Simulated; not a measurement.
Structure from Materials Project entry mp-580236 (possibly hypothetical), not relaxed further.

An input for EuCd and the output that it gave: DFT, LDA, all-electron LAPW, scalar-relativistic.

```yaml
crystal:
  lattice:
    - [3.91685441, 0.0, 0.0]
    - [0.0, 3.91685441, 0.0]
    - [0.0, 0.0, 3.91685441]
  atoms:
    - { symbol: Eu, position: [0.5, 0.5, 0.5], spin: 7.0 }
    - { symbol: Cd, position: [0.0, 0.0, 0.0] }
magnetization:
  spin_polarized: true
kpoints:
  mp_grid: { grid: [11, 11, 11] }
  band_path:
    path:
      - [0.0, 0.0, 0.0]
      - [0.0, 0.5, 0.0]
      - [0.5, 0.5, 0.0]
      - [0.0, 0.0, 0.0]
      - [0.5, 0.5, 0.5]
      - [0.0, 0.5, 0.0]
      - [0.5, 0.5, 0.5]
      - [0.5, 0.5, 0.0]
    npoints: 8
scf:
  occupations: { method: fermi_dirac, width: 0.05 }
hamiltonian:
  xc: lda
  pseudopotentials: { kind: all_electron, lapw: { basis_error: 0.00025 } }
output:
  forces: true
  stress: true
  eigenvalues: true
  populations: true
  dos: { projected: true, de: 0.2, e_range: [-14, 8] }
```

What the program printed:

```
Eu: projections on atomic orbitals take those of the free atom 1s2 2s2 2p6 3s2 3p6 3d10 4s2 4p6 4d10 4f7 5s2 5p6 5d0 6s2, of charge +0.00 (hamiltonian.pseudopotentials.projection_atoms)
Cd: projections on atomic orbitals take those of the free atom 1s2 2s2 2p6 3s2 3p6 3d10 4s2 4p6 4d10 5s2, of charge +0.00 (hamiltonian.pseudopotentials.projection_atoms)
LAPW: plane waves up to 7.677 Å⁻¹, error target 2.5e-4 eV per atom; small_component_spin mean_spin; Cd in spheres of 1.581 Å, 20 of its electrons in bands, Dirac shells []; Eu in spheres of 1.811 Å, 33 of its electrons in bands, Dirac shells []
Engine: dft
Pseudopotentials: kind: all_electron
Pseudopotential: Eu, LAPW, valence charge 33, Koelling and Harmon's equation, gaussian nucleus
Pseudopotential: Cd, LAPW, valence charge 20, Koelling and Harmon's equation, gaussian nucleus
Functional definition: SPW92
  exchange = slater_x
  correlation = pw_c
Crystal: 2 atoms, lattice volume = 60.091 Å³
Basis set: ecut = 224.54239693762756 eV, 461 PW (Γ), exchange–correlation at level 2
Bands: 36, of which v1, the nominal top of the filled ones, is band 27 counted from 1 (26 counted from 0)
Symmetry: 48 space group operations
Space group: Pm-3m (ITA 221), of the structure as read, at distance tolerance 3.9e-5 Å
Magnetic group: BNS 221.92 (UNI 1594), of the structure as read, at distance tolerance 3.9e-5 Å
k-points: 56 of 1331
Non-local potential: Eu, projectors of the file, none
Non-local potential: Cd, projectors of the file, none
Initial density: superposition of atomic densities (chi_scale 0.1, normalization cell)
Starting moments: Σ|m| = 7 μB on 1 of 2 sites
Initial wavefunctions: plane waves of lowest kinetic energy (no species holds an atomic orbital)
Functional: x = slater, c = lda
iter 1 solved again at ethr=9.14e-5 eV; its pass at ethr=1.00e-1 eV (dr2=4.84e-2 eV) is discarded
SCF iter   1: F=—  HF=-446970.449360 eV  |F-HF|=—  |Δ(HF+E_count)|=         —  Δρ=4.56e-3 (↑4.56e-3 ↓4.26e-3)  dr2=4.85e-2  dr2_m=3.66e-4  M=7.075 μB ∫|m|=7.078 μB  β_m=0.30  ethr=9.14e-5  ⟨swp⟩=2.9  Hψ=25969  notcnv=0
Mixer restart at iter 1: flushing history
preconditioner: auto → Kerker (q_TF=auto, 2.672 Å⁻¹)  [metal: Δε(μ)=0.040 eV  Ē_g=11.119 eV  σ=0.050 eV  W_gap=0.19  n_scr=18 (ndim 8)  ℏωp=24.9 eV  f_vac=0.000  D(μ)=1.52/eV (n_scr^D=6)]
spin=Collinear: Kerker preconditioning applied to the charge; magnetization (m = ρ↑ − ρ↓) channel mixes plain (no charge-response kernel on spin).
SCF iter   2: F=—  HF=-446970.334716 eV  |F-HF|=—  |Δ(HF+E_count)|=   1.15e-1  Δρ=3.03e-3 (↑3.03e-3 ↓2.66e-3)  dr2=1.88e-2  dr2_m=1.97e-4  M=7.055 μB ∫|m|=7.058 μB  β_m=0.36  ethr=9.14e-5  ⟨swp⟩=2.1  Hψ=12268  notcnv=0
SCF iter   3: F=—  HF=-446970.331943 eV  |F-HF|=—  |Δ(HF+E_count)|=   2.77e-3  Δρ=2.07e-3 (↑2.07e-3 ↓1.82e-3)  dr2=9.98e-3  dr2_m=6.95e-5  M=7.058 μB ∫|m|=7.061 μB  β_m=0.52  ethr=3.55e-5  ⟨swp⟩=2.0  Hψ=11779  notcnv=0
SCF iter   4: F=—  HF=-446970.337474 eV  |F-HF|=—  |Δ(HF+E_count)|=         —  Δρ=1.40e-3 (↑1.40e-3 ↓1.03e-3)  dr2=5.59e-3  dr2_m=6.10e-5  M=7.041 μB ∫|m|=7.044 μB  β_m=0.52  ethr=1.88e-5  ⟨swp⟩=2.0  Hψ=11499  notcnv=0
the basis was enlarged: its passes take 453.1 KiB over the memory plan, 2 of 2 planned eigensolver slots
SCF iter   5: F=—  HF=-446970.340365 eV  |F-HF|=—  |Δ(HF+E_count)|=   2.89e-3  Δρ=9.15e-4 (↑9.15e-4 ↓7.28e-4)  dr2=2.86e-3  dr2_m=1.48e-5  M=7.045 μB ∫|m|=7.048 μB  β_m=0.76  ethr=1.05e-5  ⟨swp⟩=2.0  Hψ=11648  notcnv=0
SCF iter   6: F=—  HF=-446970.343343 eV  |F-HF|=—  |Δ(HF+E_count)|=   2.98e-3  Δρ=2.50e-4 (↑2.50e-4 ↓2.10e-4)  dr2=3.18e-4  dr2_m=2.12e-6  M=7.036 μB ∫|m|=7.039 μB  β_m=0.86  ethr=5.40e-6  ⟨swp⟩=2.0  Hψ=11639  notcnv=0
SCF iter   7: F=—  HF=-446970.343313 eV  |F-HF|=—  |Δ(HF+E_count)|=   2.96e-5  Δρ=9.45e-5 (↑8.96e-5 ↓9.45e-5)  dr2=5.49e-5  dr2_m=3.45e-8  M=7.035 μB ∫|m|=7.039 μB  β_m=0.89  ethr=5.99e-7  ⟨swp⟩=2.0  Hψ=11741  notcnv=0
SCF iter   8: F=—  HF=-446970.343283 eV  |F-HF|=—  |Δ(HF+E_count)|=   3.01e-5  Δρ=5.45e-5 (↑4.69e-5 ↓5.45e-5)  dr2=1.20e-5  dr2_m=8.67e-8  M=7.034 μB ∫|m|=7.038 μB  β_m=0.94  ethr=1.04e-7  ⟨swp⟩=2.0  Hψ=11742  notcnv=0
iter 9 solved again at ethr=1.15e-9 eV; its pass at ethr=2.27e-8 eV (dr2=6.08e-7 eV) is discarded
SCF iter   9: F=—  HF=-446970.343300 eV  |F-HF|=—  |Δ(HF+E_count)|=   1.64e-5  Δρ=1.31e-5 (↑1.07e-5 ↓1.31e-5)  dr2=6.08e-7  dr2_m=2.74e-8  M=7.035 μB ∫|m|=7.039 μB  β_m=0.97  ethr=1.15e-9  ⟨swp⟩=2.0  Hψ=19671  notcnv=0
SCF iter  10: F=—  HF=-446970.343300 eV  |F-HF|=—  |Δ(HF+E_count)|=   8.66e-7  Δρ=6.85e-6 (↑6.85e-6 ↓5.37e-6)  dr2=6.45e-8  dr2_m=7.74e-9  M=7.035 μB ∫|m|=7.039 μB  β_m=0.99  ethr=1.15e-9  ⟨swp⟩=2.3  Hψ=11812  notcnv=0
SCF iter  11: F=—  HF=-446970.343301 eV  |F-HF|=—  |Δ(HF+E_count)|=   4.32e-7  Δρ=3.03e-6 (↑3.03e-6 ↓2.89e-6)  dr2=2.32e-8  dr2_m=7.17e-10  M=7.035 μB ∫|m|=7.039 μB  β_m=0.97  ethr=1.22e-10  ⟨swp⟩=2.5  Hψ=12056  notcnv=0
SCF iter  12: F=—  HF=-446970.343301 eV  |F-HF|=—  |Δ(HF+E_count)|=   2.39e-8  Δρ=8.78e-7 (↑8.78e-7 ↓4.54e-7)  dr2=1.25e-9  dr2_m=7.99e-11  M=7.036 μB ∫|m|=7.039 μB  β_m=0.82  ethr=4.38e-11  ⟨swp⟩=2.3  Hψ=11790  notcnv=0
SCF iter  13: F=-446970.343301 eV  HF=-446970.343301 eV  |F-HF|=3.55e-8  |Δ(HF+E_count)|=   1.08e-8  Δρ=1.35e-6 (↑1.35e-6 ↓4.98e-7)  dr2=2.29e-9  dr2_m=3.08e-10  M=7.036 μB ∫|m|=7.039 μB  ethr=5.92e-12 (applied; sched 2.35e-12)  ⟨swp⟩=2.1  Hψ=11751  notcnv=0
SCF 1 converged in 13 iterations: F = -446970.343301 eV  dr2 = 2.29e-9
NSCF: frozen V_eff on 57 k-points
SCF converged after 13 iterations
Magnetization: 7.0356 μB (30.0178 up, 22.9822 down)
Absolute magnetization: 7.0394 μB (∫|ρ↑−ρ↓|)
Spin contamination: 0.0166 ħ² per cell (⟨S²⟩ above its minimum at these occupations)
Per-site moments (μB) at R_I (Å): [(6.905470565544004, 1.8109484598168688), (0.03414780871625567, 1.58114691162208)]
Free energy (F): -446970.343301 eV
Harris-Foulkes:  -446970.343301 eV  (|F-HF|=3.55e-8)
Internal energy: -446970.324910 eV  (E = F + TS)
E sigma→0 (E₀):  -446970.334105 eV
Entropy (-TS):   -0.018391 eV (-9.195 meV/atom)
Fermi energy:    12.846702 eV
--- Per-component energies (eV) ---
  E_band       = -3006.885212
  E_kinetic    = 478871.304596
  E_xc         = -10489.320678
  E_electrostatic = -915352.308829  (all electrons and nuclei)
  E_smearing   = -0.018391  (= −TS)
  E_closure    = 0.000000  (closes the sum)
  E_atoms      = -446957.711387  (free atoms, spherical and without spin; not in F)
  Σ components = -446970.343301   (vs F -446970.343301, Δ=0.00e0)
  Basis errors (estimates in eV, not in F): energy 4.2e-5 per atom: plane waves 2.8e-5 (1.4e-5 summed), levels above the bands 2.4e-41, relativity 4.7e-8, radial functions 1.4e-5, core shells 1.0e-8; eigenvalues (radial functions only) 5.3e-7; not estimated: angular momenta, meshes, grids; target (lapw.basis_error) 2.5e-4; muffin-tin radii Cd 1.581 Å, Eu 1.811 Å
--- Forces (eV/Å), atoms counted from 1 ---
  atom   1  Eu     0.00000000    -0.00000000    -0.00000000
  atom   2  Cd    -0.00000000     0.00000000    -0.00000000
  max |Σ_I F_I| component: 3.14e-31 eV/Å
--- Stress (GPa, compression-positive) ---
       -3.865901      -0.000000       0.000000
       -0.000000      -3.865901       0.000000
        0.000000       0.000000      -3.865901
  P = ⅓ Tr σ = -3.8659 GPa (-38.659 kbar)
--- Band table (eV; the first three rows and the last of 112) ---
  k-point 0 ↑: bands = ["-242.3874", "-242.3874", "-242.3874", "-119.4327", "-119.4327", "-119.4327", "-119.4320", "-119.4320", "-89.4965", "-50.6279", "-50.6279", "-50.6279", "-28.4294", "-7.1481", "-7.1481", "-7.1481", "4.2447", "4.2447", "4.4324", "4.4324", "4.4324", "6.6053", "12.4744", "12.4744", "12.4744", "12.4892", "12.4892", "12.4892", "12.5358", "13.3291", "13.3291", "17.1856", "17.1856", "17.1856", "17.2028", "17.2028"]
  k-point 1 ↑: bands = ["-242.3874", "-242.3874", "-242.3874", "-119.4327", "-119.4327", "-119.4327", "-119.4320", "-119.4320", "-89.4965", "-50.6280", "-50.6279", "-50.6279", "-28.4285", "-7.1690", "-7.1465", "-7.1465", "4.2478", "4.2618", "4.4295", "4.4295", "4.4335", "6.7125", "12.4613", "12.4791", "12.4791", "12.4859", "12.4925", "12.4925", "12.5358", "13.2835", "13.3486", "16.3687", "16.3687", "16.8042", "17.1852", "18.0878"]
  k-point 2 ↑: bands = ["-242.3874", "-242.3874", "-242.3874", "-119.4327", "-119.4327", "-119.4327", "-119.4320", "-119.4320", "-89.4965", "-50.6281", "-50.6279", "-50.6279", "-28.4262", "-7.2245", "-7.1424", "-7.1424", "4.2561", "4.3073", "4.4218", "4.4218", "4.4368", "7.0275", "12.4146", "12.4777", "12.4903", "12.4903", "12.5041", "12.5041", "12.5357", "12.9907", "13.4019", "15.6448", "15.6448", "16.3910", "17.1842", "19.0260"]
  k-point 55 ↓: bands = ["-237.0602", "-237.0602", "-237.0602", "-114.1954", "-114.1954", "-114.1954", "-114.1789", "-114.1789", "-89.4946", "-50.6268", "-50.6268", "-50.6268", "-25.4976", "-5.1886", "-5.1884", "-5.1884", "4.3619", "4.3701", "4.3701", "4.5938", "4.5938", "11.2415", "11.9294", "11.9294", "12.8282", "16.7501", "16.7736", "16.7736", "17.0585", "17.0620", "17.0620", "17.3293", "18.1912", "18.3062", "18.3062", "20.1018"]
--- Löwdin populations: 2 sites ---
  site symbol       q [e]    m [muB]
     0     Eu     63.7354     7.0288
     1     Cd     47.0143    -0.0185
  spilling = 0.002255 (of n_electrons = 111.000000)
```

Where the f shell is localised, expect the real compound to differ from this run without U.

The magnetic state is the one reached from the start moments; no search over orders was made, so it needn't be the ground state.

Cost: the run behind this (2 atoms in its input) took 99 s (wall time) on one thread (processor not recorded). The program was a development build.
